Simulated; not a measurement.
Geometry optimisation: input, command and trajectory.

```yaml
crystal:
  lattice:
    - [5.1227395894, 0.0, 0.0]
    - [-2.5613697947, 4.4364226214, 0.0]
    - [0.0, 0.0, 5.608236866]
  atoms:
    - { symbol: Si, position: [0.5165240047, 0.5165240047, 0.0] }
    - { symbol: Si, position: [0.0, 0.4834759953, 0.6666666667] }
    - { symbol: Si, position: [0.4834759953, 0.0, 0.3333333333] }
    - { symbol: O, position: [0.2426179816, 0.416355598, 0.8054786895] }
    - { symbol: O, position: [0.583644402, 0.8262623836, 0.1388120228] }
    - { symbol: O, position: [0.1737376164, 0.7573820184, 0.4721453561] }
    - { symbol: O, position: [0.416355598, 0.2426179816, 0.1945213105] }
    - { symbol: O, position: [0.7573820184, 0.1737376164, 0.5278546439] }
    - { symbol: O, position: [0.8262623836, 0.583644402, 0.8611879772] }
basis:
  ecutwfc: 420
kpoints:
  mp_grid: { grid: [6, 6, 4] }
hamiltonian:
  xc: pbe
scf:
  occupations: { method: gaussian, width: 0.02 }
output:
  forces: true
  stress: true
  eigenvalues: true
relax:
  adjacent_minimum: "off"
  f_tol: 0.01
  max_steps: 30
  cell: { stress_tol: 0.1, fix: [volume] }
```

```bash
dft run input.yaml --threads 2 --pin off --max-ram 5120MiB --backend cpu --events-out ev --progress --plain --runs-dir out
```

Theory: DFT PBE, scalar-relativistic, plane waves, PAW.

The volume is held at 1.06 times that of the relaxed cell.

Of 9 frames 8 are shown, positions in Å and forces in eV/Å; the SCF threshold varies from step to step. Steps run on the plane waves of an earlier cell, with a Pulay correction in the pressure. The basis is chosen afresh for the last frame, the zero of the energies, and at times for earlier ones too; energy and pressure step there, also at an unchanged geometry.

```xyz
9
Lattice="5.1227 0.0000 0.0000 -2.5614 4.4364 0.0000 0.0000 0.0000 5.6082" Properties=species:S:1:pos:R:3:forces:R:3 pbc="T T T" step=1 free_energy_over_end_meV_per_atom=5.10 pressure_GPa=-5.51
Si    1.3230    2.2915    0.0000   -0.0046   -0.0080    0.0000
Si   -1.2384    2.1449    3.7388   -0.0046    0.0080    0.0000
Si    2.4767    0.0000    1.8694    0.0093    0.0000    0.0000
O     0.1764    1.8471    4.5173   -0.0857    0.1964    0.0828
O     0.8735    3.6656    0.7785   -0.1272   -0.1724    0.0828
O    -1.0499    3.3601    2.6479    0.2129   -0.0240    0.0828
O     1.5114    1.0764    1.0909    0.2129    0.0240   -0.0828
O     3.4349    0.7708    2.9603   -0.1272    0.1724   -0.0828
O     2.7378    2.5893    4.8297   -0.0857   -0.1964   -0.0828
9
Lattice="5.1241 0.0000 0.0000 -2.5621 4.4376 0.0000 0.0000 0.0000 5.6052" Properties=species:S:1:pos:R:3:forces:R:3 pbc="T T T" step=2 free_energy_over_end_meV_per_atom=4.18 pressure_GPa=-5.13
Si    1.3211    2.2881    0.0000    0.0015    0.0026    0.0000
Si   -1.2410    2.1495    3.7368    0.0015   -0.0026    0.0000
Si    2.4820    0.0000    1.8684   -0.0030    0.0000    0.0000
O     0.1707    1.8516    4.5175   -0.0622    0.1530    0.0935
O     0.8732    3.6596    0.7807   -0.1014   -0.1304    0.0935
O    -1.0439    3.3640    2.6491    0.1636   -0.0226    0.0935
O     1.5182    1.0736    1.0877    0.1636    0.0226   -0.0935
O     3.4352    0.7780    2.9561   -0.1014    0.1304   -0.0935
O     2.7328    2.5860    4.8245   -0.0622   -0.1530   -0.0935
9
Lattice="5.1307 0.0000 0.0000 -2.5654 4.4434 0.0000 0.0000 0.0000 5.5908" Properties=species:S:1:pos:R:3:forces:R:3 pbc="T T T" step=3 free_energy_over_end_meV_per_atom=3.87 pressure_GPa=-3.03
Si    1.3136    2.2753    0.0000    0.2582    0.4471    0.0000
Si   -1.2517    2.1681    3.7272    0.2582   -0.4471    0.0000
Si    2.5035    0.0000    1.8636   -0.5163    0.0000    0.0000
O     0.1507    1.8754    4.5328   -0.4341   -0.1059   -0.2776
O     0.8659    3.6362    0.8056    0.3088   -0.3230   -0.2776
O    -1.0166    3.3752    2.6692    0.1253    0.4289   -0.2776
O     1.5488    1.0682    1.0580    0.1253   -0.4289    0.2776
O     3.4313    0.8072    2.9216    0.3088    0.3230    0.2776
O     2.7160    2.5680    4.7851   -0.4341    0.1059    0.2776
9
Lattice="5.1277 0.0000 0.0000 -2.5638 4.4407 0.0000 0.0000 0.0000 5.5975" Properties=species:S:1:pos:R:3:forces:R:3 pbc="T T T" step=4 free_energy_over_end_meV_per_atom=2.67 pressure_GPa=-2.38
Si    1.3107    2.2702    0.0000   -0.0787   -0.1363    0.0000
Si   -1.2531    2.1704    3.7316   -0.0787    0.1363    0.0000
Si    2.5062    0.0000    1.8658    0.1574    0.0000    0.0000
O     0.1279    1.8800    4.5383    0.1850   -0.1504    0.2065
O     0.8718    3.6115    0.8067    0.0378    0.2354    0.2065
O    -0.9997    3.3899    2.6725   -0.2227   -0.0850    0.2065
O     1.5641    1.0508    1.0592   -0.2227    0.0850   -0.2065
O     3.4356    0.8292    2.9250    0.0378   -0.2354   -0.2065
O     2.6917    2.5607    4.7908    0.1850    0.1504   -0.2065
9
Lattice="5.1218 0.0000 0.0000 -2.5609 4.4356 0.0000 0.0000 0.0000 5.6104" Properties=species:S:1:pos:R:3:forces:R:3 pbc="T T T" step=5 free_energy_over_end_meV_per_atom=0.21 pressure_GPa=-2.18
Si    1.3016    2.2545    0.0000    0.0000    0.0000    0.0000
Si   -1.2593    2.1811    3.7403    0.0000    0.0000    0.0000
Si    2.5185    0.0000    1.8701    0.0001    0.0000    0.0000
O     0.0891    1.8578    4.5958   -0.0097   -0.0113    0.0055
O     0.9074    3.5838    0.8556    0.0146   -0.0027    0.0055
O    -0.9965    3.4295    2.7257   -0.0049    0.0140    0.0055
O     1.5643    1.0061    1.0146   -0.0049   -0.0140   -0.0055
O     3.4683    0.8517    2.8847    0.0146    0.0027   -0.0055
O     2.6500    2.5778    4.7548   -0.0097    0.0113   -0.0055
9
Lattice="5.1264 0.0000 0.0000 -2.5632 4.4396 0.0000 0.0000 0.0000 5.6003" Properties=species:S:1:pos:R:3:forces:R:3 pbc="T T T" step=6 free_energy_over_end_meV_per_atom=0.04 pressure_GPa=-1.84
Si    1.2970    2.2465    0.0000   -0.0009   -0.0015    0.0000
Si   -1.2662    2.1931    3.7335   -0.0009    0.0015    0.0000
Si    2.5324    0.0000    1.8668    0.0017    0.0000    0.0000
O     0.0646    1.8569    4.6092   -0.0024   -0.0009    0.0021
O     0.9227    3.5670    0.8757    0.0020   -0.0016    0.0021
O    -0.9873    3.4552    2.7425    0.0004    0.0026    0.0021
O     1.5759    0.9844    0.9911    0.0004   -0.0026   -0.0021
O     3.4859    0.8725    2.8578    0.0020    0.0016   -0.0021
O     2.6278    2.5826    4.7246   -0.0024    0.0009   -0.0021
9
Lattice="5.1260 0.0000 0.0000 -2.5630 4.4392 0.0000 0.0000 0.0000 5.6011" Properties=species:S:1:pos:R:3:forces:R:3 pbc="T T T" step=7 free_energy_over_end_meV_per_atom=0.01 pressure_GPa=-1.73
Si    1.2942    2.2416    0.0000    0.0029    0.0051    0.0000
Si   -1.2688    2.1976    3.7341    0.0029   -0.0051    0.0000
Si    2.5376    0.0000    1.8670   -0.0058    0.0000    0.0000
O     0.0537    1.8559    4.6197   -0.0056    0.0022   -0.0022
O     0.9289    3.5578    0.8856    0.0008   -0.0059   -0.0022
O    -0.9826    3.4648    2.7527    0.0047    0.0037   -0.0022
O     1.5804    0.9744    0.9814    0.0047   -0.0037    0.0022
O     3.4919    0.8814    2.8484    0.0008    0.0059    0.0022
O     2.6167    2.5834    4.7155   -0.0056   -0.0022    0.0022
9
Lattice="5.1261 0.0000 0.0000 -2.5631 4.4394 0.0000 0.0000 0.0000 5.6008" Properties=species:S:1:pos:R:3:forces:R:3 pbc="T T T" step=9 free_energy_over_end_meV_per_atom=0.00 pressure_GPa=-1.64
Si    1.2923    2.2384    0.0000   -0.0016   -0.0028    0.0000
Si   -1.2707    2.2010    3.7339   -0.0016    0.0028    0.0000
Si    2.5415    0.0000    1.8669    0.0032    0.0000    0.0000
O     0.0450    1.8556    4.6272    0.0001    0.0014    0.0001
O     0.9335    3.5505    0.8934   -0.0012   -0.0006    0.0001
O    -0.9786    3.4726    2.7603    0.0012   -0.0007    0.0001
O     1.5845    0.9668    0.9736    0.0012    0.0007   -0.0001
O     3.4966    0.8888    2.8405   -0.0012    0.0006   -0.0001
O     2.6081    2.5837    4.7074    0.0001   -0.0014   -0.0001
```

Time: 58 s on 2 threads of AMD EPYC (Zen 3), on a shared host, peak memory 0.43 GiB.